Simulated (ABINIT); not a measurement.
# SnTe (Fm-3m) in ABINIT: settings compared, part 2 of 2

ABINIT 10.8.3 (patched build).

## (5) Equation of state, RPBE

The input, run.abi:

```
# Datasets: one volume each
ndtset 7
getwfk -1
scalecart1 3*0.9795861087
scalecart2 3*0.9864848297
scalecart3 3*0.9932883884
scalecart4 3*1.0000000000
scalecart5 3*1.0066227096
scalecart6 3*1.0131594038
scalecart7 3*1.0196128224

# Pseudopotentials
pp_dirpath "./"
pseudos "Te.GGA_PBE-JTH.xml, Sn.GGA_PBE-JTH.xml"

# Structure
acell 3*1.0
rprim
     0.0000000000     5.9542435598     5.9542435598
     5.9542435598     0.0000000000     5.9542435598
     5.9542435598     5.9542435598     0.0000000000
ntypat 2
znucl 52 50
natom 2
typat 1 2
xred
     0.5000000000     0.5000000000     0.5000000000
     0.0000000000     0.0000000000     0.0000000000

# Plane-wave basis
ecut 15.0
pawecutdg 30.0

# k points
kptopt 1
ngkpt 7 7 7
nshiftk 1
shiftk 0.0 0.0 0.0

# Exchange and correlation
ixc 15

# Bands and occupations
nband 14
occopt 3
tsmear 0.05 eV

# SCF cycle
nstep 100
tolvrs 1.0e-9

# Output
iomode 3
prtwf 1
prtden 0
prteig 0
prtebands 0
enunit 2
```

Potentials or basis: JTH PAW PBE v2.0.

Run with:

```
abinit run.abi > log 2>&1
```

run.abo:

```text
.Version 10.8.3 of ABINIT
 DATASET    1 : space group Fm -3 m (#225); Bravais cF (face-center cubic)
================================================================================
 Values of the parameters that define the memory need for DATASET  1.
     intxc =       0    ionmov =       0      iscf =      17    lmnmax =      18
     lnmax =       6     mgfft =      30  mpssoang =       3    mqgrid =    3001
     natom =       2  nloc_mem =       2    nspden =       1   nspinor =       1
    nsppol =       1      nsym =      48    n1xccc =       1    ntypat =       2
    occopt =       3   xclevel =       2
       mpw =        1117          nfft =       27000          nkpt =          20
 PAW method is used; the additional fine FFT grid is defined by:
   mgfftf=        45    nfftf =     91125
================================================================================
================================================================================
[... 71 lines left out ...]
 DATASET    7 : space group Fm -3 m (#225); Bravais cF (face-center cubic)
================================================================================
 Values of the parameters that define the memory need for DATASET  7.
     intxc =       0    ionmov =       0      iscf =      17    lmnmax =      18
     lnmax =       6     mgfft =      30  mpssoang =       3    mqgrid =    3001
     natom =       2  nloc_mem =       2    nspden =       1   nspinor =       1
    nsppol =       1      nsym =      48    n1xccc =       1    ntypat =       2
    occopt =       3   xclevel =       2
       mpw =        1267          nfft =       27000          nkpt =          20
 PAW method is used; the additional fine FFT grid is defined by:
[... 1461 lines left out ...]
            acell      1.0000000000E+00  1.0000000000E+00  1.0000000000E+00 Bohr
           etotal1    -7.7962635868E+01
           etotal2    -7.7964517514E+01
           etotal3    -7.7966036561E+01
           etotal4    -7.7967225786E+01
           etotal5    -7.7968121818E+01
           etotal6    -7.7968746540E+01
           etotal7    -7.7969124679E+01
            fcart1    -0.0000000000E+00 -0.0000000000E+00 -0.0000000000E+00
                      -0.0000000000E+00 -0.0000000000E+00 -0.0000000000E+00
            fcart2    -0.0000000000E+00 -0.0000000000E+00 -0.0000000000E+00
                      -0.0000000000E+00 -0.0000000000E+00 -0.0000000000E+00
            fcart3    -0.0000000000E+00 -0.0000000000E+00 -0.0000000000E+00
                      -0.0000000000E+00 -0.0000000000E+00 -0.0000000000E+00
            fcart4    -0.0000000000E+00 -0.0000000000E+00 -0.0000000000E+00
                      -0.0000000000E+00 -0.0000000000E+00 -0.0000000000E+00
            fcart5    -0.0000000000E+00 -0.0000000000E+00 -0.0000000000E+00
                      -0.0000000000E+00 -0.0000000000E+00 -0.0000000000E+00
[... 38 lines left out ...]
                       0.0000000000E+00  0.0000000000E+00  0.0000000000E+00
           xangst1     3.0865288885E+00  3.0865288885E+00  3.0865288885E+00
                       0.0000000000E+00  0.0000000000E+00  0.0000000000E+00
           xangst2     3.1082657236E+00  3.1082657236E+00  3.1082657236E+00
                       0.0000000000E+00  0.0000000000E+00  0.0000000000E+00
           xangst3     3.1297027165E+00  3.1297027165E+00  3.1297027165E+00
                       0.0000000000E+00  0.0000000000E+00  0.0000000000E+00
           xangst4     3.1508499979E+00  3.1508499979E+00  3.1508499979E+00
                       0.0000000000E+00  0.0000000000E+00  0.0000000000E+00
           xangst5     3.1717171624E+00  3.1717171624E+00  3.1717171624E+00
                       0.0000000000E+00  0.0000000000E+00  0.0000000000E+00
           xangst6     3.1923133053E+00  3.1923133053E+00  3.1923133053E+00
                       0.0000000000E+00  0.0000000000E+00  0.0000000000E+00
           xangst7     3.2126470593E+00  3.2126470593E+00  3.2126470593E+00
                       0.0000000000E+00  0.0000000000E+00  0.0000000000E+00
             xred      5.0000000000E-01  5.0000000000E-01  5.0000000000E-01
                       0.0000000000E+00  0.0000000000E+00  0.0000000000E+00
 Calculation completed.
```

Results:

- Equilibrium volume: 33.95 Å³/atom (rough: see the caveat)
- Bulk modulus: 37 GPa (rough)

Energy against volume, from the lowest point:
```
volume (Å³/atom)  energy (meV/atom)
          29.404              88.28
          30.030              62.68
          30.656              42.02
          31.281              25.84
          31.907              13.64
          32.532               5.14
          33.158               0.00
```

Caveat: the cutoff is too short for stress, so the log's stress isn't used; pressures at fixed basis lie under the slope of the energies; this odd mesh misses L, where the gap lies, so gap, dielectric constants and Born charges aren't listed; the minimum lies near or beyond the end of the volumes run; the PAW data sets were made with another functional, which shifts forces and pressure a little. Spin-orbit coupling is left out, which matters for the levels of Te.

## (6) Band structure, PW91

The input, run.abi:

```
ndtset 2

pp_dirpath "./"
pseudos "Te.GGA_PBE-JTH.xml, Sn.GGA_PBE-JTH.xml"

acell 8.4205719959 8.4205719959 8.4205719959
rprim
     0.0000000000     0.7071067812     0.7071067812
     0.7071067812     0.0000000000     0.7071067812
     0.7071067812     0.7071067812     0.0000000000
ntypat 2
znucl 52 50
natom 2
typat 1 2
xred
     0.5000000000     0.5000000000     0.5000000000
     0.0000000000     0.0000000000     0.0000000000

ecut 15.0
pawecutdg 30.0

ixc -109134

occopt 3
tsmear 0.05 eV

nstep 100

iomode 3
prtwf 0
prteig 0
prtebands 0
prtden1 1
prtvha1 1
prtvclmb1 1
prtpot1 1

kptopt1 1
ngkpt1 7 7 7
nshiftk1 1
shiftk1 0.0 0.0 0.0
nband1 14
tolvrs1 1.0e-9

iscf2 -2
getden2 1
nband2 18
nbdbuf2 2
tolwfr2 1.0e-12
kptopt2 -9
ndivsm2 6
prteig2 1
prtvol2 -3
kptbounds2
     0.0000000000     0.0000000000     0.0000000000
     0.5000000000     0.0000000000     0.5000000000
     0.5000000000     0.2500000000     0.7500000000
     0.3750000000     0.3750000000     0.7500000000
     0.0000000000     0.0000000000     0.0000000000
     0.5000000000     0.5000000000     0.5000000000
     0.6250000000     0.2500000000     0.6250000000
     0.5000000000     0.2500000000     0.7500000000
     0.5000000000     0.5000000000     0.5000000000
     0.3750000000     0.3750000000     0.7500000000
```

Potentials or basis: JTH PAW PBE v2.0.

Run with:

```
abinit run.abi > log 2>&1
```

It converged, with:

```
Free energy                                           : -2126.2608 eV
Valence electrons inside the program's atomic spheres : Te 3.16; Sn 11.81
```

Levels at the corners of the path, in eV from the Fermi level:
```tsv
point	band 7	band 8	band 9	band 10	band 11	band 12	band 13	band 14
Γ	-4.81	-2.20	-2.20	-2.20	3.36	3.36	3.36	4.79
X	-6.60	-5.63	-3.80	-3.80	2.16	4.89	4.89	6.28
W	-7.48	-4.88	-4.88	-0.90	0.79	4.60	4.60	6.09
K	-7.53	-5.23	-3.30	-2.79	2.97	3.02	4.23	5.48
Γ	-4.81	-2.20	-2.20	-2.20	3.36	3.36	3.36	4.79
L	-8.42	-1.86	-1.86	-0.06	0.04	0.29	0.29	7.87
U	-7.53	-5.23	-3.30	-2.79	2.97	3.02	4.23	5.48
W	-7.48	-4.88	-4.88	-0.90	0.79	4.60	4.60	6.09
L	-8.42	-1.86	-1.86	-0.06	0.04	0.29	0.29	7.87
K	-7.53	-5.23	-3.30	-2.79	2.97	3.02	4.23	5.48
```

Caveat: the cutoff is too short for stress, so the log's stress isn't used; this odd mesh misses L, where the gap lies, so gap, dielectric constants and Born charges aren't listed; the PAW data sets were made with another functional, which shifts forces and pressure a little; spin-orbit coupling is left out, which moves the levels of the heavy elements.

## (7) How close it comes

Step 4. Against the measured gap of SnTe, 0.18 eV (direct; 300 K; a printed reference work, textbook), the calculated 0.11 eV is off by -0.07 eV. Spin-orbit coupling on Sn, Te is left out. The value is that of LDA-Teter, without temperature or zero-point motion. Semilocal functionals fall short of measured gaps as a rule.
